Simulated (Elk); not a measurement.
Wanted: the native input for an Elk 11.2.3 (patched build) run.

| Item | Value |
| --- | --- |
| Task | single point |
| Functional | PBEsol |
| Potentials or basis | APW+lo converged |
| rgkmax | 10 |
| k mesh | 11 × 11 × 11 |
| Occupations | fermi-dirac, width 0.05 eV |
| Spin | no spin polarisation |
| tasks | [0, 33, 43, 53] |
| Muffin-tin radii | Cu 2.07, Pt 2.41 bohr |
| gmaxvr | 20 |
| lmaxapw | 10 |
| lmaxo | 10 |
| nrmtscf | 1.5 |
| nxlo | 2 |
| lorbcnd | yes |
| nempty | 8 |
| epspot | 1e-06 |
| epsengy | 1e-05 |
| maxscl | 120 |
| tforce | yes |
| tshift | no |

Crystal: CuPt.

```
CELL_PARAMETERS angstrom
1.36230 0.78652 4.24445
-1.36230 0.78652 4.24445
0.00000 -1.57305 4.24445
ATOMIC_POSITIONS crystal
Pt 0.50000 0.50000 0.50000
Cu 0.00000 0.00000 0.00000
```

The cell comes from a database or a generator and needn't be the stable form of this composition.

These files were run (other wordings do the same):

elk.in

```
tasks
  0
  33
  43
  53

xctype
  22

rgkmax
  10.0

gmaxvr
  20.0

lmaxapw
  10

lmaxo
  10

nrmtscf
  1.5

nxlo
  2

lorbcnd
  .true.

nempty
  8

epspot
  1e-06

epsengy
  1e-05

maxscl
  120

stype
  3

swidth
  0.001837466

tforce
  .true.

plot3d
  0 0 0
  1 0 0
  0 1 0
  0 0 1
  23 23 23

tshift
  .false.

sppath
  './'

avec
  2.57436817484 1.48631215875 8.02085747940
  -2.57436817484 1.48631215875 8.02085747940
  0.00000000000 -2.97262431751 8.02085747940

atoms
  2
  'Pt.in'
  1
  0.5000000000 0.5000000000 0.5000000000   0.000 0.000 0.000
  'Cu.in'
  1
  0.0000000000 0.0000000000 0.0000000000   0.000 0.000 0.000

ngridk
  11 11 11
```

Pt.in

```
 'Pt'                                       : spsymb
 'platinum'                                 : spname
  -78.0000                                  : spzn
   355605.4401                              : spmass
  0.226455E-06    2.4100    42.0382    700    : rminsp, rmt, rmaxsp, nrmt
  22                                        : nstsp
   1   0   1   2.00000  T                   : nsp, lsp, ksp, occsp, spcore
   2   0   1   2.00000  T
   2   1   1   2.00000  T
   2   1   2   4.00000  T
   3   0   1   2.00000  T
   3   1   1   2.00000  T
   3   1   2   4.00000  T
   3   2   2   4.00000  T
   3   2   3   6.00000  T
   4   0   1   2.00000  T
   4   1   1   2.00000  T
   4   1   2   4.00000  T
   4   2   2   4.00000  T
   4   2   3   6.00000  T
   4   3   3   6.00000  F
   4   3   4   8.00000  F
   5   0   1   2.00000  T
   5   1   1   2.00000  F
   5   1   2   4.00000  F
   5   2   2   4.00000  F
   5   2   3   5.00000  F
   6   0   1   1.00000  F
   1                                        : apword
    0.1500   0  F                           : apwe0, apwdm, apwve
   0                                        : nlx
   7                                        : nlorb
   0   2                                    : lorbl, lorbord
    0.1500   0  F                           : lorbe0, lorbdm, lorbve
    0.1500   1  F
   1   2                                    : lorbl, lorbord
    0.1500   0  F                           : lorbe0, lorbdm, lorbve
    0.1500   1  F
   2   2                                    : lorbl, lorbord
    0.1500   0  F                           : lorbe0, lorbdm, lorbve
    0.1500   1  F
   3   2                                    : lorbl, lorbord
    0.1500   0  F                           : lorbe0, lorbdm, lorbve
    0.1500   1  F
   3   2                                    : lorbl, lorbord
    0.1500   0  F                           : lorbe0, lorbdm, lorbve
   -2.5235   0  T
   1   2                                    : lorbl, lorbord
    0.1500   0  F                           : lorbe0, lorbdm, lorbve
   -1.9151   0  T
   2   2                                    : lorbl, lorbord
    0.1500   0  F                           : lorbe0, lorbdm, lorbve
   -0.2143   0  T
```

Cu.in

```
 'Cu'                                       : spsymb
 'copper'                                   : spname
  -29.0000                                  : spzn
   115837.2717                              : spmass
  0.371391E-06    2.0700    42.9740    500    : rminsp, rmt, rmaxsp, nrmt
  10                                        : nstsp
   1   0   1   2.00000  T                   : nsp, lsp, ksp, occsp, spcore
   2   0   1   2.00000  T
   2   1   1   2.00000  T
   2   1   2   4.00000  T
   3   0   1   2.00000  T
   3   1   1   2.00000  F
   3   1   2   4.00000  F
   3   2   2   4.00000  F
   3   2   3   6.00000  F
   4   0   1   1.00000  F
   1                                        : apword
    0.1500   0  F                           : apwe0, apwdm, apwve
   0                                        : nlx
   5                                        : nlorb
   0   2                                    : lorbl, lorbord
    0.1500   0  F                           : lorbe0, lorbdm, lorbve
    0.1500   1  F
   1   2                                    : lorbl, lorbord
    0.1500   0  F                           : lorbe0, lorbdm, lorbve
    0.1500   1  F
   2   2                                    : lorbl, lorbord
    0.1500   0  F                           : lorbe0, lorbdm, lorbve
    0.1500   1  F
   1   2                                    : lorbl, lorbord
    0.1500   0  F                           : lorbe0, lorbdm, lorbve
   -2.6152   0  T
   2   2                                    : lorbl, lorbord
    0.1500   0  F                           : lorbe0, lorbdm, lorbve
   -0.1918   0  T
```

Potentials or basis: APW+lo converged.

Run with:

```bash
$ OMP_NUM_THREADS=2 elk
```

Results of the run:

* Band gap on the k mesh: none (metal or under the smearing width)
* Density of states at the Fermi level: 1.10 states/eV per cell

Caveat: some core charge leaks from the spheres.

Run time: 4.5 min on 2 threads of Arm Neoverse V2, on a shared host, peak memory 0.28 GiB.
